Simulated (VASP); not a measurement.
Crystal: CdTe.

```
CELL_PARAMETERS angstrom
4.63327 0.00000 0.00000
-2.31663 4.01253 0.00000
0.00000 0.00000 7.60243
ATOMIC_POSITIONS crystal
Te 0.66667 0.33333 0.87464
Te 0.33333 0.66667 0.37464
Cd 0.66667 0.33333 0.50036
Cd 0.33333 0.66667 0.00036
```

Measurements of this composition are mostly on another form, of space group No. 216.

Program: VASP 6.6.1. Alike in all runs: task band structure; no spin polarisation; cell as given; k mesh 8 × 8 × 4; cutoff (eV) 520; smearing gaussian 0.02 eV.

Problem. Order these runs on this cell by their band gap on the k mesh, lowest first.
A. level TB-mBJ; potentials or basis VASP PAW PBE potentials, release 64 (Te, Cd)
B. level LDA; potentials or basis VASP PAW LDA potentials, release 64 (Te, Cd)
C. level r2SCAN; potentials or basis VASP PAW PBE potentials, release 64 (Te, Cd)

Solution. B (0.47 eV), C (1.20 eV), A (1.75 eV).

Caveats: spin-orbit coupling is left out, which moves the levels of the heavy elements.

Wall times with 4 atoms in the input: LDA band structure, 7.2 min; TB-mBJ band structure, 15 min; r2SCAN band structure, 25 min. They ran on one MPI rank of AMD EPYC 7R13 (Zen 3). The times give a sense of scale, and aren't a controlled comparison. The hosts were shared with other jobs.
